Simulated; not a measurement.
## Sc3Al: a sublattice moved along a line

Method: DFT PBEsol, scalar-relativistic, plane waves, PAW. Cutoff 420 eV, Γ-centred 12×12×12 k-points, Gaussian smearing of 0.15 eV. No spin polarisation. Energies are free energies at this smearing, counted from the undisturbed cell; pressure is positive in compression.

The undisturbed cell (relaxed at this level; it needn't be the usual structure):

```yaml
crystal:
  lattice:
    - [4.37479, 0.00000, 0.00000]
    - [0.00000, 4.37479, 0.00000]
    - [0.00000, 0.00000, 4.37479]
  atoms:
    - { symbol: Sc, position: [0.50000, 0.00000, 0.50000] }
    - { symbol: Sc, position: [0.00000, 0.50000, 0.50000] }
    - { symbol: Sc, position: [0.50000, 0.50000, 0.00000] }
    - { symbol: Al, position: [0.00000, 0.00000, 0.00000] }
```

Every Al atom is moved by x along the Cartesian unit vector (0.707, 0.707, 0.000); the cell and all other atoms stay fixed. The cell is metallic on the mesh throughout.

```tsv
x (Å)	ΔE (meV/cell)
-0.2000	90.9
-0.1000	22.5
0.0000	0.0
0.0500	5.6
0.0750	12.6
0.1250	35.2
0.1500	50.8
0.1750	69.3
```

Predict the force along x on the moved atoms (eV/Å) at each point.

```csv
x (Å),force along x on the moved atoms (eV/Å)
-0.2000,0.92
-0.1000,0.45
0.0000,0.00
0.0500,-0.22
0.0750,-0.34
0.1250,-0.57
0.1500,-0.68
0.1750,-0.80
```

Cost: 8 of the runs behind this (PBEsol single point; inputs of 4 atoms) took 3.4 to 48 s of wall time each (median 39 s), on 1 to 2 threads of Arm Neoverse V2 or Intel Xeon at 2.7 GHz. Launch command of the longest: `dft run input.yaml --threads 1 --pin off --max-ram 2560MiB --backend cpu --events-out ev --progress --plain --runs-dir out`. The hosts were shared, so the times are rough. The program was a development build.
